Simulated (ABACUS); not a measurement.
SiO2:

```
Si O
1.0
     3.97557    2.29530    2.61654
    -3.97557    2.29530    2.61654
     0.00000   -4.59060    2.61654
Si O
3 6
Cartesian
  -0.8574 -1.4851 3.9248
  -0.8574 1.4851 3.9248
  1.7148 0.0000 3.9248
  -1.3237 2.2953 2.6165
  2.6496 -0.0013 2.6165
  -1.3259 -2.2940 2.6165
  0.7574 1.3118 3.9248
  0.7574 -1.3118 3.9248
  -1.5148 0.0000 3.9248
```

The cell comes from a database or a generator and needn't be the stable form of this composition.

| Quantity | Value |
| --- | --- |
| Program | ABACUS 3.10.1 |
| Task | relaxation of cell and atoms |
| Functional | PBE |
| Dispersion | D3(BJ) |
| Potentials or basis | PseudoDojo NC SR 0.4.1 PBE standard |
| Cutoff | 1361 eV |
| Density cutoff | 5442 eV |
| Basis | DZP LCAO (the cutoffs set its grid) |
| k mesh | 4 × 4 × 4 |
| Occupations | fermi-dirac, width 0.05 eV |
| Spin | no spin polarisation |

At the start: pressure 6.1 GPa; volume 15.92 Å³/atom.

Question: Where does the relaxation end?

Answer: Over 55 steps the energy falls by 22.2 meV/atom and the volume is 15.90 Å³/atom (-0.1 %); space group R32 (No. 155, to 0.05 Å).

Step by step:
| step | energy change (eV) | largest force (eV/Å) | pressure (GPa) | volume (Å³) |
| --- | --- | --- | --- | --- |
| 1 | 0.0000 | 1.0459 | 6.10 | 143.26 |
| 3 | -0.1565 | 0.1991 | -0.72 | 148.60 |
| 5 | -0.1670 | 0.2371 | -0.65 | 147.73 |
| 7 | -0.1739 | 0.1732 | -0.31 | 146.89 |
| 9 | -0.1807 | 0.1654 | 0.10 | 145.69 |
| 11 | -0.1904 | 0.0749 | -0.09 | 145.16 |
| 13 | -0.1915 | 0.0785 | -0.23 | 145.26 |
| 15 | -0.1931 | 0.0828 | -0.11 | 144.94 |
| 17 | -0.1957 | 0.0623 | -0.11 | 144.50 |
| 19 | -0.1962 | 0.0516 | -0.25 | 144.49 |
| 21 | -0.1964 | 0.0481 | -0.21 | 144.41 |
| 23 | -0.1966 | 0.0478 | -0.14 | 144.32 |
| 25 | -0.1969 | 0.0473 | -0.09 | 144.21 |
| 27 | -0.1973 | 0.0446 | -0.07 | 144.10 |
| 29 | -0.1977 | 0.0390 | -0.06 | 143.96 |
| 31 | -0.1983 | 0.0335 | -0.06 | 143.79 |
| 33 | -0.1987 | 0.0282 | -0.11 | 143.66 |
| 35 | -0.1988 | 0.0223 | -0.05 | 143.58 |
| 37 | -0.1989 | 0.0236 | -0.03 | 143.51 |
| 39 | -0.1990 | 0.0207 | -0.04 | 143.47 |
| 41 | -0.1992 | 0.0196 | -0.03 | 143.40 |
| 43 | -0.1993 | 0.0173 | -0.04 | 143.35 |
| 45 | -0.1993 | 0.0150 | -0.02 | 143.29 |
| 47 | -0.1994 | 0.0139 | -0.02 | 143.24 |
| 49 | -0.1994 | 0.0304 | -0.04 | 143.20 |
| 51 | -0.1995 | 0.0145 | -0.03 | 143.15 |
| 53 | -0.1995 | 0.0106 | -0.02 | 143.13 |
| 55 | -0.1995 | 0.0097 | -0.01 | 143.10 |

Final structure:
```yaml
crystal:
  lattice:
    - [3.95041, 2.28077, 2.64711]
    - [-3.95041, 2.28077, 2.64711]
    - [0.00000, -4.56154, 2.64711]
  atoms:
    - { symbol: Si, position: [0.28230, 0.50000, 0.71770] }
    - { symbol: Si, position: [0.50000, 0.71770, 0.28230] }
    - { symbol: Si, position: [0.71770, 0.28230, 0.50000] }
    - { symbol: O, position: [0.32200, 0.67800, 0.00000] }
    - { symbol: O, position: [0.67800, 0.00000, 0.32200] }
    - { symbol: O, position: [0.00000, 0.32200, 0.67800] }
    - { symbol: O, position: [0.69849, 0.50000, 0.30151] }
    - { symbol: O, position: [0.50000, 0.30151, 0.69849] }
    - { symbol: O, position: [0.30151, 0.69849, 0.50000] }
```

Caveat: the atomic orbitals were generated for these runs and aren't a published set; the basis of atomic orbitals isn't converged, which shifts pressures, moduli and gaps.

Run time: the PBE+D3(BJ) cell relaxation behind this (9 atoms in its input) needed 3.4 min of wall time on 4 MPI ranks of Intel Xeon 6975P-C (Granite Rapids). Launch command: `OMP_NUM_THREADS=1 mpirun -np 4 abacus > log`. The host was shared with other jobs.
